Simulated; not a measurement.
# AlCu (Pm-3m): further runs

Runs on AlCu. Level: PBEsol. Tasks: relaxation of cell and atoms.

All numbers are computed with an electronic-structure code; they aren't measurements. Logs are shortened: lines on timing, memory, paths and dates and some standing lists are left out, and cuts for length are marked.

**1. The structure**

Symmetry: Pm-3m, No. 221, cubic system. The conventional cell has a = 2.998 Å, b = 2.998 Å, c = 2.998 Å, α = 90.00°, β = 90.00°, γ = 90.00°. Cu (site symmetry m-3m) has 8 Al at 2.60 Å as nearest neighbours. Al (site symmetry m-3m) is surrounded by 8 Cu at 2.60 Å.

The cell comes from a database or a generator and needn't be the stable form of this composition.

**2. Relaxation of cell and atoms, PBEsol, target pressure 5 GPa, at which the enthalpy is minimised**

input.yaml

```yaml
crystal:
  lattice:
    - [2.997509, 0.0, 0.0]
    - [0.0, 2.997509, 0.0]
    - [0.0, 0.0, 2.997509]
  atoms:
    - { symbol: Cu, position: [0.5, 0.5, 0.5] }
    - { symbol: Al, position: [0.0, 0.0, 0.0] }
hamiltonian:
  xc: pbesol
  pseudopotentials: { kind: paw }
kpoints:
  mp_grid: { grid: [9, 9, 9] }
scf:
  occupations: { method: fermi_dirac, width: 0.05 }
output:
  forces: true
  stress: true
  eigenvalues: true
relax:
  f_tol: 0.01
  max_steps: 40
  cell: { stress_tol: 0.05, p_target: 5.0 }
```

Potentials or basis: built-in PAW.

Run with:

```
dft run input.yaml --threads 2 --pin off --max-ram 5632MiB --backend cpu --events-out ev --progress --plain --runs-dir out
```

Standard output:

```text
Warning: RAYON_NUM_THREADS=2 ignored (pool sized by the plan → 2); use --threads N
Engine: dft, aarch64-unknown-linux-gnu
Pseudopotentials: kind: paw
Pseudopotential: Cu, paw, valence charge 19, recommended cutoff 420 eV (normal), Cu.paw
Pseudopotential: Al, paw, valence charge 3, recommended cutoff 420 eV (normal), Al.paw
Functional definition: PBEsol
  exchange = pbesol_x
  correlation = pbesol_c
Crystal: 2 atoms, lattice volume = 26.933 Å³
Basis set: ecut = 420 eV, 515 PW (Γ), exchange–correlation on 48×48×48 points (8 copies of the dense FFT grid, shifted against one another)
Bands: 15, of which v1, the nominal top of the filled ones, is band 11 counted from 1 (10 counted from 0)
Symmetry: 48 space group operations
Space group: Pm-3m (ITA 221), of the structure as read, at distance tolerance 3.0e-5 Å
k-points: 35 of 729
Non-local potential: Cu, projectors of the file, l = 0: 3, l = 1: 2, l = 2: 3, l = 3: 1
Non-local potential: Al, projectors of the file, l = 0: 2, l = 1: 2, l = 2: 1
PAW form: soft (Blöchl's): semilocal exchange-correlation on the pseudo side does not see the compensation charge
PAW frozen core: Cu, regenerated for the run's functional, and the local potential with it (the file was generated under x = pbe(κ = 0.804, μ = 0.2195149727645171), c = pbe(β = 0.06672455060314922))
PAW frozen core: Al, regenerated for the run's functional, and the local potential with it (the file was generated under x = pbe(κ = 0.804, μ = 0.2195149727645171), c = pbe(β = 0.06672455060314922))
PAW one-centre angular grid: Cu, 590 points (default); XC on 64 Gauss nodes
PAW one-centre angular grid: Al, 110 points (default); XC on 64 Gauss nodes
Initial density: superposition of atomic densities (neutral atoms: chi_scale 0, normalization atom), corrected by the library's trained network
Initial wavefunctions: pseudopotential atomic-orbital guess
Functional: x = pbesol(κ = 0.804, μ = 0.12345679012345678), c = pbesol(β = 0.046)
SCF iter   1: F=—  HF=-7113.614577 eV  |F-HF|=—  |Δ(HF+E_count)|=         —  Δρ=1.68e-2  dr2=3.87e-2  ethr=1.77e-3  ⟨swp⟩=4.3  Hψ=2371  notcnv=0
preconditioner: auto → none  [metal: Δε(μ)=0.044 eV  Ē_g=9.631 eV  σ=0.050 eV  W_gap=0.22  n_scr=6 (ndim 8)  ℏωp=26.8 eV  f_vac=0.000  D(μ)=0.90/eV (n_scr^D=6)  sad-step TF]
SCF iter   2: F=—  HF=-7113.607386 eV  |F-HF|=—  |Δ(HF+E_count)|=   7.19e-3  Δρ=2.60e-3  dr2=9.38e-4  ethr=1.76e-4  ⟨swp⟩=2.5  Hψ=1132  notcnv=0  defer=4
SCF iter   3: F=—  HF=-7113.606957 eV  |F-HF|=—  |Δ(HF+E_count)|=   4.30e-4  Δρ=1.34e-3  dr2=2.37e-4  ethr=4.26e-6  ⟨swp⟩=2.1  Hψ=783  notcnv=0  defer=4
SCF iter   4: F=—  HF=-7113.606873 eV  |F-HF|=—  |Δ(HF+E_count)|=   8.38e-5  Δρ=8.45e-5  dr2=1.18e-6  ethr=1.08e-6  ⟨swp⟩=1.8  Hψ=692  notcnv=0  defer=4
SCF iter   5: F=—  HF=-7113.606859 eV  |F-HF|=—  |Δ(HF+E_count)|=   1.41e-5  Δρ=8.74e-6  dr2=7.06e-9  ethr=5.37e-9  ⟨swp⟩=2.0  Hψ=748  notcnv=0  defer=4
SCF iter   6: F=-7113.606859 eV  HF=-7113.606859 eV  |F-HF|=1.00e-11  |Δ(HF+E_count)|=   9.67e-9  Δρ=1.09e-6  dr2=1.32e-10  ethr=3.21e-11  ⟨swp⟩=4.0  Hψ=1565  notcnv=0
SCF 1 converged in 6 iterations: F = -7113.606859 eV  dr2 = 1.32e-10
relax step   1: F+E_penalty+E_count = -7113.60685884 eV  Δ(F+E_penalty+E_count) = +0.000e0 eV  max|allowed force component| = 2.353e-29 eV/Å  Δτ_max = 0.0000 Å  P = -4.693 GPa  Ω = 26.933 Å³  (6 SCF iters, dr2 threshold 1.00e-7 eV, accepted)
Crystal: 2 atoms, lattice volume = 25.379 Å³
Basis set: ecut = 420 eV, 485 PW (Γ), exchange–correlation on 48×48×48 points (8 copies of the dense FFT grid, shifted against one another)
Initial density: handed on by an earlier stage of this run
Initial wavefunctions: those handed on with the density
iter 1 solved again at ethr=5.80e-4 eV; its pass at ethr=3.10e-3 eV (dr2=1.28e-1 eV) is discarded
SCF iter   1: F=—  HF=-7113.643508 eV  |F-HF|=—  |Δ(HF+E_count)|=         —  Δρ=2.60e-2  dr2=1.28e-1  ethr=5.80e-4  ⟨swp⟩=1.0  Hψ=3156  notcnv=0
preconditioner: auto → none  [metal: Δε(μ)=0.097 eV  Ē_g=9.986 eV  σ=0.050 eV  W_gap=0.45  n_scr=6 (ndim 8)  ℏωp=27.6 eV  f_vac=0.000  D(μ)=0.77/eV (n_scr^D=6)]
SCF iter   2: F=—  HF=-7113.622005 eV  |F-HF|=—  |Δ(HF+E_count)|=   2.15e-2  Δρ=2.47e-3  dr2=1.49e-3  ethr=5.80e-4  ⟨swp⟩=2.3  Hψ=839  notcnv=0
SCF iter   3: F=—  HF=-7113.620452 eV  |F-HF|=—  |Δ(HF+E_count)|=   1.55e-3  Δρ=1.83e-3  dr2=8.57e-4  ethr=6.78e-6  ⟨swp⟩=2.0  Hψ=1200  notcnv=0
[... 20 lines left out ...]
SCF iter   1: F=—  HF=-7113.610433 eV  |F-HF|=—  |Δ(HF+E_count)|=         —  Δρ=1.19e-3  dr2=2.67e-4  ethr=1.22e-6  ⟨swp⟩=1.0  Hψ=2635  notcnv=0
preconditioner: auto → none  [metal: Δε(μ)=0.085 eV  Ē_g=10.321 eV  σ=0.050 eV  W_gap=0.40  n_scr=6 (ndim 8)  ℏωp=27.8 eV  f_vac=0.000  D(μ)=0.78/eV (n_scr^D=6)]
SCF iter   2: F=—  HF=-7113.610384 eV  |F-HF|=—  |Δ(HF+E_count)|=   4.86e-5  Δρ=1.36e-4  dr2=2.40e-6  ethr=1.21e-6  ⟨swp⟩=2.5  Hψ=713  notcnv=0
SCF iter   3: F=—  HF=-7113.610373 eV  |F-HF|=—  |Δ(HF+E_count)|=   1.14e-5  Δρ=8.31e-5  dr2=1.80e-6  ethr=1.09e-8  ⟨swp⟩=2.0  Hψ=907  notcnv=0
iter 4 did not close the SCF: its close was put off for the readings that it lacked (scf_convergence_deferred on its scf_iter line)
SCF iter   4: F=-7113.610373 eV  HF=-7113.610373 eV  |F-HF|=1.61e-8  |Δ(HF+E_count)|=   4.08e-7  Δρ=1.26e-5  dr2=8.75e-9  ethr=8.18e-9  ⟨swp⟩=2.3  Hψ=752  notcnv=0
iter 5 did not close the SCF: its close was put off for the readings that it lacked (scf_convergence_deferred on its scf_iter line)
SCF iter   5: F=-7113.610373 eV  HF=-7113.610373 eV  |F-HF|=8.10e-10  |Δ(HF+E_count)|=   2.05e-8  Δρ=1.59e-6  dr2=3.09e-10  ethr=3.98e-11  ⟨swp⟩=2.0  Hψ=907  notcnv=0
SCF iter   6: F=-7113.610373 eV  HF=-7113.610373 eV  |F-HF|=0.00e0  |Δ(HF+E_count)|=  1.76e-10  Δρ=7.73e-8  dr2=4.89e-13  ethr=1.40e-12  ⟨swp⟩=1.0  Hψ=1536  notcnv=0
SCF 4 converged in 6 iterations: F = -7113.610373 eV  dr2 = 4.89e-13
relax step   4: F+E_penalty+E_count = -7113.61037272 eV  Δ(F+E_penalty+E_count) = -2.167e-3 eV  max|allowed force component| = 7.264e-30 eV/Å  Δτ_max = 0.0000 Å  P = +4.987 GPa  Ω = 24.945 Å³  energy of the carried Pulay correction = +8.745e-4 eV  (6 SCF iters, dr2 threshold 2.00e-7 eV, accepted)
Basis set: ecut = 420 eV, 461 PW (Γ), exchange–correlation on 40×40×40 points (8 copies of the dense FFT grid, shifted against one another)
Initial wavefunctions: pseudopotential atomic-orbital guess (no wavefunctions were taken with the density)
iter 1 solved again at ethr=3.73e-9 eV; its pass at ethr=3.10e-3 eV (dr2=8.20e-7 eV) is discarded
SCF iter   1: F=—  HF=-7113.609605 eV  |F-HF|=—  |Δ(HF+E_count)|=         —  Δρ=1.29e-4  dr2=5.13e-7  ethr=3.73e-9  ⟨swp⟩=3.4  Hψ=4019  notcnv=0
preconditioner: auto → none  [metal: Δε(μ)=0.087 eV  Ē_g=10.312 eV  σ=0.050 eV  W_gap=0.40  n_scr=6 (ndim 8)  ℏωp=27.8 eV  f_vac=0.000  D(μ)=0.78/eV (n_scr^D=6)]
SCF iter   2: F=—  HF=-7113.609558 eV  |F-HF|=—  |Δ(HF+E_count)|=   4.71e-5  Δρ=7.66e-5  dr2=5.50e-7  ethr=2.33e-9  ⟨swp⟩=2.0  Hψ=907  notcnv=0
SCF iter   3: F=—  HF=-7113.609558 eV  |F-HF|=—  |Δ(HF+E_count)|=   1.37e-7  Δρ=2.67e-5  dr2=4.96e-8  ethr=2.33e-9  ⟨swp⟩=2.5  Hψ=745  notcnv=0
SCF iter   4: F=—  HF=-7113.609558 eV  |F-HF|=—  |Δ(HF+E_count)|=   9.91e-9  Δρ=2.51e-6  dr2=3.18e-10  ethr=2.26e-10  ⟨swp⟩=2.0  Hψ=870  notcnv=0
iter 5 did not close the SCF: its close was put off for the readings that it lacked (scf_convergence_deferred on its scf_iter line)
SCF iter   5: F=-7113.609558 eV  HF=-7113.609558 eV  |F-HF|=0.00e0  |Δ(HF+E_count)|=  3.15e-10  Δρ=2.39e-7  dr2=5.53e-12  ethr=1.44e-12  ⟨swp⟩=1.9  Hψ=857  notcnv=0
SCF iter   6: F=-7113.609558 eV  HF=-7113.609558 eV  |F-HF|=2.73e-12  |Δ(HF+E_count)|=  9.09e-13  Δρ=2.07e-8  dr2=2.05e-14  ethr=1.00e-12  ⟨swp⟩=3.1  Hψ=1961  notcnv=0
SCF 5 converged in 6 iterations: F = -7113.609558 eV  dr2 = 2.05e-14
relax step   5: F+E_penalty+E_count = -7113.60955777 eV  Δ(F+E_penalty+E_count) = +8.150e-4 eV  max|allowed force component| = 8.464e-30 eV/Å  Δτ_max = 0.0000 Å  P = +4.981 GPa  Ω = 24.945 Å³  stress off target by 1.93e-2 GPa  SCF on the basis re-selected at this cell (its energy is not comparable with the rows above)  (6 SCF iters)
basis re-selected at this cell: Δ(F+E_penalty+E_count) = +8.150e-4 eV, ΔP = -0.007 GPa vs the last step (what re-selecting the basis moved, of the pressure what is left beyond the Pulay correction that the steps carried, after the strain that the cell walked since its last selection, with what the two solves' SCF thresholds leave and, on support functions, any second-order correction that the steps lacked; it is no measure of the basis error at this ecutwfc). The dense FFT grid was sized anew with the basis: this SCF ran on 20×20×20 points, the steps before it on 24×24×24, so part of this shift can come from that change (see relax.cell in the input reference). This SCF's stress stands 1.93e-2 GPa from its target on what of the cell is left free (relax.cell.stress_tol is 5.00e-2 GPa) and its largest allowed force component is 8.46e-30 eV/Å (relax.f_tol is 1.00e-2 eV/Å): within both
SCF converged after 6 iterations
Free energy (F): -7113.609558 eV
Harris-Foulkes:  -7113.609558 eV  (|F-HF|=2.73e-12)
Internal energy: -7113.603181 eV  (E = F + TS)
E sigma→0 (E₀):  -7113.606369 eV
Entropy (-TS):   -0.006377 eV (-3.189 meV/atom)
Fermi energy:    14.191255 eV
--- Per-component energies (eV) ---
  E_band       = -411.477179
  E_kinetic    = 326.327601
  E_local      = -5093.994051  (includes V_loc(G=0)·N_el)
  E_nonlocal   = 398.087767
  E_hartree    = 2276.616353
  E_xc         = -130.561780
  E_vxc        = -147.377522  (∫ρ·V_xc dr)
  E_paw        = -2078.194900  (= ΣΔE_a)
  E_vpaw       = -447.753915  (= ΣTr[D̂ρ^β])
  E_aug_tail   = 0.000242  (compensation charges beyond the density's cutoff)
  E_ewald      = -2812.109754
  E_core_change = 0.225341  (= ΣΔE_core)
  E_smearing   = -0.006377  (= −TS)
  E_closure    = -0.000000  (closes the sum)
  Σ components = -7113.609558   (vs F -7113.609558, Δ=0.00e0)
--- Forces (eV/Å), atoms counted from 1 ---
  atom   1  Cu     0.00000000     0.00000000    -0.00000000
  atom   2  Al    -0.00000000     0.00000000    -0.00000000
  max |Σ_I F_I| component: 1.67e-29 eV/Å
--- Stress (GPa, compression-positive) ---
        4.980716       0.000000       0.000000
        0.000000       4.980716       0.000000
        0.000000       0.000000       4.980716
  P = ⅓ Tr σ = 4.9807 GPa (49.807 kbar)
--- Band table (eV; the first three rows and the last of 35) ---
  k-point 0: bands = ["-99.7155", "-57.2244", "-57.2244", "-57.2244", "2.1217", "8.9610", "8.9610", "10.1309", "10.1309", "10.1309", "18.2569", "18.2569", "18.2569", "20.6807", "20.6807"]
  k-point 1: bands = ["-99.7154", "-57.2257", "-57.2243", "-57.2243", "2.3417", "8.9690", "8.9960", "10.0673", "10.0673", "10.1380", "16.2545", "18.5218", "18.5218", "20.7461", "22.3006"]
  k-point 2: bands = ["-99.7153", "-57.2290", "-57.2240", "-57.2240", "2.9945", "8.9048", "9.0860", "9.9143", "9.9143", "10.1561", "13.6716", "19.2806", "19.2806", "20.9350", "23.7149"]
  k-point 34: bands = ["-99.7138", "-57.2335", "-57.2334", "-57.2334", "8.2953", "8.4453", "8.4453", "10.5035", "10.5035", "13.3110", "14.6145", "14.6145", "16.2456", "17.1428", "17.1428"]
--- Relaxed structure (4 steps of the walk, 4 accepted, 1 SCFs on fresh bases) ---
  F+E_penalty+E_count = -7113.60955777 eV   max|allowed force component| = 8.464e-30 eV/Å   (the final SCF, on the basis selected at the relaxed cell)
  cell:  # Å, volume = 24.9447 Å³
    - [2.9218586596616025, -3.2123909619271464e-34, 1.2839532962581572e-34]
    - [-5.780297554443461e-34, 2.9218586596616025, 0.0]
    - [2.5679065925163143e-34, 0.0, 2.9218586596616025]
  atoms:
    - { symbol: Cu, position: [0.5, 0.5, 0.5] }
    - { symbol: Al, position: [4.2834009714724e-35, 1.3385628035838848e-35, 1.606275364299822e-35] }
```

Wall time 3.7 s (2 threads of Arm Neoverse V1, shared host); peak memory 0.29 GiB.

Results:

```yaml
Free_energy: -7113.6096 eV
Relaxed_volume: 12.47 Å³/atom
Relaxed_cell: a = 2.922 Å, b = 2.922 Å, c = 2.922 Å, α = 90.00°, β = 90.00°, γ = 90.00°
Space_group_after_relaxing_to_0.05_Å: Pm-3m (No. 221)
Energy_change_on_relaxing_the_enthalpy_is_what_falls: -1.3 meV/atom
Ionic_steps: 5
Pressure_after_relaxing: 5.0 GPa
Band_gap_on_the_k_mesh: none (metal or under the smearing width)
```

The path:
| step | energy change (eV) | largest force (eV/Å) | volume (Å³) |
| --- | --- | --- | --- |
| 1 | 0.0000 | 0.0000 | 26.93 |
| 2 | -0.0134 | 0.0000 | 25.38 |
| 3 | -0.0013 | 0.0000 | 24.88 |
| 4 | -0.0035 | 0.0000 | 24.94 |
| 5 | -0.0027 | 0.0000 | 24.94 |

Final structure:
```
Cu Al
1.0
     2.92186    0.00000    0.00000
     0.00000    2.92186    0.00000
     0.00000    0.00000    2.92186
Cu Al
1 1
Direct
  0.50000 0.50000 0.50000
  0.00000 0.00000 0.00000
```

Caveat: the plane-wave basis is chosen anew once the cell has moved, so the energies of steps on either side of that aren't comparable; the PAW data sets come from PBE, with cores solved anew for the run's functional, which leaves a small shift of forces and pressure.

**3. Relaxation of cell and atoms, PBEsol, target pressure 10 GPa, at which the enthalpy is minimised**

input.yaml: that of step 2 with these lines changed.

```diff
@@ -22,2 +22,2 @@
   max_steps: 40
-  cell: { stress_tol: 0.05, p_target: 5.0 }
+  cell: { stress_tol: 0.05, p_target: 10.0 }
```

Potentials or basis: built-in PAW.

Run with:

```
dft run input.yaml --threads 2 --pin off --max-ram 5632MiB --backend cpu --events-out ev --progress --plain --runs-dir out
```

Wall time 3.6 s (2 threads of Arm Neoverse V1, shared host); peak memory 0.29 GiB.

The run converged. Its results:

| Property | Result |
| --- | --- |
| Free energy | -7113.5746 eV |
| Relaxed volume | 12.09 Å³/atom |
| Relaxed cell | a = 2.892 Å, b = 2.892 Å, c = 2.892 Å, α = 90.00°, β = 90.00°, γ = 90.00° |
| Space group after relaxing (to 0.05 Å) | Pm-3m (No. 221) |
| Energy change on relaxing (the enthalpy is what falls) | +16.1 meV/atom |
| Ionic steps | 5 |
| Pressure after relaxing | 10.0 GPa |
| Band gap on the k mesh | none (metal or under the smearing width) |

The path:
```tsv
step	energy change (eV)	largest force (eV/Å)	volume (Å³)
1	0.0000	0.0000	26.93
2	0.0093	0.0000	24.60
3	0.0368	0.0000	24.10
4	0.0312	0.0000	24.19
5	0.0323	0.0000	24.19
```

Final structure:
```
CELL_PARAMETERS angstrom
2.89197 0.00000 0.00000
0.00000 2.89197 0.00000
0.00000 0.00000 2.89197
ATOMIC_POSITIONS crystal
Cu 0.50000 0.50000 0.50000
Al 0.00000 0.00000 0.00000
```

Levels at points of the mesh, in eV from the Fermi level:
| k point | band 9 | band 10 | band 11 | band 12 | band 13 | band 14 |
| --- | --- | --- | --- | --- | --- | --- |
| (0.00, 0.00, 0.00) | -4.18 | -4.18 | 4.15 | 4.15 | 4.15 | 6.54 |

Caveat: the plane-wave basis is chosen anew once the cell has moved, so the energies of steps on either side of that aren't comparable; the PAW data sets come from PBE, with cores solved anew for the run's functional, which leaves a small shift of forces and pressure.

[end of part 1 of 2]
